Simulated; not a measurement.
## What strain does to CaHI (P4/nmm)

A 6-atom cell of CaHI started from a crystallographic database with hydrogen sites as listed, relaxed with r2SCAN+rVV10 in a PAW code. It is tetragonal, P4/nmm (No. 129); conventional cell a = 4.002 Å, c = 8.764 Å, 23.40 Å³ an atom. Ca has 4 H at 2.34 Å and 4 I at 3.24 Å; H has 4 Ca at 2.34 Å and 4 I at 3.43 Å; I has 4 Ca at 3.24 Å and 4 H at 3.43 Å.

The axes x, y and z are those of this cell:
```yaml
crystal:
  lattice:
    - [4.00235, 0.00000, 0.00000]
    - [0.00000, 4.00235, 0.00000]
    - [0.00000, 0.00000, 8.76447]
  atoms:
    - { symbol: Ca, position: [0.00000, 0.50000, 0.13836] }
    - { symbol: Ca, position: [0.50000, 0.00000, 0.86164] }
    - { symbol: H, position: [0.00000, 0.00000, 0.00000] }
    - { symbol: H, position: [0.50000, 0.50000, 0.00000] }
    - { symbol: I, position: [0.00000, 0.50000, 0.68229] }
    - { symbol: I, position: [0.50000, 0.00000, 0.31771] }
```

Unstrained: PBE gives an indirect gap of 3.159 eV, from Z to M; the least direct gap is 3.391 eV at Z. With r2SCAN the valence top lies at Z and the conduction bottom at M, 3.661 eV higher; the smallest vertical gap, at Z, is 3.892 eV. HSE06 gives an indirect gap of 4.115 eV, from Z to M; the least direct gap is 4.495 eV at Z. Meshes: PBE 6×6×4, r2SCAN 6×6×4, HSE06 4×4×2. Strains are changes of length per length, and xy shears are angles. After each strain the atoms were relaxed again with r2SCAN+rVV10 in this cell and within any symmetry left, so distortions that break it or need a larger cell weren't tested; points keep the names that they have in the unstrained zone. The values are computed, spin-unpolarised, and not measurements.

Changes of the least gap in eV (an overlap counts as a negative gap):

| strain | volume change (%) | space group | PBE | r2SCAN | HSE06 |
| --- | --- | --- | --- | --- | --- |
| epitaxial +5.45 % in the xy plane, free normal strain -6.69 % | +3.8 | P4/nmm | -0.432 | -0.417 | -0.485 |
| uniaxial +5.19 % along z | +5.2 | P4/nmm | +0.289 | +0.287 | +0.310 |
| xy shear, engineering strain (angle) +1.69 % | 0.0 | Cmme | -0.002 | -0.005 | -0.002 |

Epitaxial +5.45 % in the xy plane, free normal strain -6.69 %. HSE06: the gap goes from 4.115 to 3.630 eV (-0.485 eV). Stress change with PBE, compression positive: xx -3.03, yy -3.03, zz -0.14 GPa.

Uniaxial +5.19 % along z, other directions held. HSE06: the gap goes from 4.115 to 4.425 eV (+0.310 eV). Stress change with PBE, compression positive: xx -0.49, yy -0.49, zz -0.85 GPa.

Xy shear, engineering strain (angle) +1.69 %. HSE06: the gap goes from 4.115 to 4.112 eV (-0.002 eV). Stress change with PBE, compression positive: xx +0.02, yy +0.02, zz +0.02, xy -0.35 GPa.

No spin-orbit coupling is included; it can move band edges with weight on the heavy atoms by tenths of an eV.

The meshes of the hybrids are coarse, so their gaps aren't converged to the digits shown.

Wall time of the runs with 6 atoms in the input: PBE single point (4 runs), 2.5 to 3 s each; r2SCAN single point (4 runs), 4.9 to 6.2 s each; HSE06 single point (4 runs), 36 to 39 s each. They ran on 4 threads of Arm Neoverse V2. Launch command: `dft run input.yaml --threads 4 --pin off --max-ram 4608MiB --backend cpu --events-out ev --progress --plain --runs-dir out`. This isn't a like-for-like benchmark. The hosts were shared with other jobs. The program was a development build.
